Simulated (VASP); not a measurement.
# Sn, band structure: which settings are enough?

Sn, Im-3m (no. 229), 1 atom in the cell. PBEsol; PAW potentials Sn_d (PBE set). VASP 6.6.1.

Wanted: band energies at the path's corners within 0.02 eV.

Route: KPOINTS_OPT.

Band energies at the path's corners: the two highest filled and two next bands alone, counted from the Fermi level of the mesh, whose own shifts they hold.

POSCAR:
```
Sn
1.0
   -1.8946518192      1.8946518192      1.8946518192
    1.8946518192     -1.8946518192      1.8946518192
    1.8946518192      1.8946518192     -1.8946518192
Sn
1
Direct
    0.0000000000      0.0000000000      0.0000000000
```

The series start from Plane-wave cutoff (eV): 280; Smearing width (eV): 0.07; k-point mesh: 11 × 11 × 11; Precision mode (PREC): Accurate; Aspherical gradient terms in the spheres (LASPH): yes; Electronic threshold (eV): 1e-6. Each series keeps the choices made before it, and each single choice may use up half of a tolerance.

## Plane-wave cutoff (eV)

| Plane-wave cutoff (eV) | Band energies at the path's corners, largest deviation (eV) | Time (s) |
|---|---|---|
| 190 | 0.037 | 3.3 |
| 240 | 0.003 | 6.1 |
| 280 | 0.002 | 6.6 |
| 310 | 0.001 | 7.9 |
| 380 | 0.000 | 9.2 |
| 480 (reference) | 0.000 | 10 |

Chosen: 240, the loosest value from which every tighter one stays within half of the tolerance.

## Smearing width (eV)

| Smearing width (eV) | Band energies at the path's corners, largest deviation (eV) | Time (s) |
|---|---|---|
| 0.3 | 0.029 | 7.0 |
| 0.2 | 0.022 | 6.2 |
| 0.15 | 0.016 | 6.1 |
| 0.1 | 0.005 | 6.0 |
| 0.07 | 0.000 | 6.1 |
| 0.04 (reference) | 0.000 | 6.0 |

Chosen: 0.1.

These runs use the 11 × 11 × 11 mesh, and narrower widths need denser meshes.

The looser choice saves no time here (6.0 s against 6.0 s for 0.04).

## k-point mesh

| k-point mesh | Band energies at the path's corners, largest deviation (eV) | Time (s) |
|---|---|---|
| 4 × 4 × 4 | 0.116 | 3.9 |
| 6 × 6 × 6 | 0.161 | 4.8 |
| 7 × 7 × 7 | 0.316 | 4.4 |
| 9 × 9 × 9 | 0.111 | 5.3 |
| 11 × 11 × 11 | 0.040 | 6.0 |
| 14 × 14 × 14 | 0.001 | 8.8 |
| 16 × 16 × 16 | 0.023 | 10 |
| 19 × 19 × 19 | 0.001 | 14 |
| 23 × 23 × 23 (reference) | 0.000 | 20 |

Chosen: 19 × 19 × 19.

## Precision mode (PREC)

| Precision mode (PREC) | Band energies at the path's corners, largest deviation (eV) | Time (s) |
|---|---|---|
| SingleN | 0.002 | 5.2 |
| Normal | 0.001 | 5.1 |
| Accurate (reference) | 0.000 | 14 |

Chosen: SingleN.

## Aspherical gradient terms in the spheres (LASPH)

| Aspherical gradient terms in the spheres (LASPH) | Band energies at the path's corners, largest deviation (eV) | Time (s) |
|---|---|---|
| yes | 0.000 | 5.2 |
| no | 0.000 | 4.7 |

Chosen: yes; no other choice that stays within half of the tolerance saves 30 % of the time.

## Electronic threshold (eV)

| Electronic threshold (eV) | Band energies at the path's corners, largest deviation (eV) | Time (s) |
|---|---|---|
| 0.001 | 0.001 | 4.3 |
| 0.0001 | 0.000 | 4.8 |
| 1e-5 | 0.000 | 4.9 |
| 1e-6 | 0.000 | 5.2 |
| 1e-7 (reference) | 0.000 | 5.8 |

Chosen: 0.001.

## All choices together

| Input | Band energies at the path's corners, largest deviation (eV) |
|---|---|
| the program's defaults (naive) | 0.031 |
| chosen settings | 0.016 |
| reference settings throughout | 0.000 |

The tolerance is met.

The naive input against the chosen one: 5 × 5 × 5 k points instead of 19 × 19 × 19; ISMEAR left to the program instead of 0; SIGMA left to the program instead of 0.1; PREC left to the program instead of SingleN; LASPH left to the program instead of yes; LREAL left to the program instead of no; ALGO left to the program instead of Normal; EDIFF left to the program instead of 0.001; NELM left to the program instead of 120.

## The input

INCAR:
```
SYSTEM = Sn
GGA = PS ; ISMEAR = 0
SIGMA = 0.1 ; LWAVE = .False.
LCHARG = .False. ; NBANDS = 18
PREC = SingleN ; LASPH = .True.
LREAL = .False. ; ALGO = Normal
EDIFF = 0.001 ; NELM = 120
GGA_COMPAT = .False. ; ENCUT = 240
```

KPOINTS:
```
Automatic mesh
0
Gamma
  19 19 19
  0 0 0
```

KPOINTS_OPT:
```
path GHNGPH,PN
12
line-mode
reciprocal
 0.0000000000  0.0000000000  0.0000000000  G
 0.5000000000 -0.5000000000  0.5000000000  H

 0.5000000000 -0.5000000000  0.5000000000  H
 0.0000000000  0.0000000000  0.5000000000  N

 0.0000000000  0.0000000000  0.5000000000  N
 0.0000000000  0.0000000000  0.0000000000  G

 0.0000000000  0.0000000000  0.0000000000  G
 0.2500000000  0.2500000000  0.2500000000  P

 0.2500000000  0.2500000000  0.2500000000  P
 0.5000000000 -0.5000000000  0.5000000000  H

 0.2500000000  0.2500000000  0.2500000000  P
 0.0000000000  0.0000000000  0.5000000000  N
```

Commands:
```
cat potpaw_PBE.64/Sn_d/POTCAR > POTCAR
mpirun -np 1 vasp_std > vasp.out
```

Limits: Spin-orbit coupling is off, though it shifts bands of the heavy elements by a tenth of an eV to more than one.

The chosen input took VASP 6.6.1 4.3 s on 1 core (Intel Xeon 6975P-C (Granite Rapids)), a shared host.
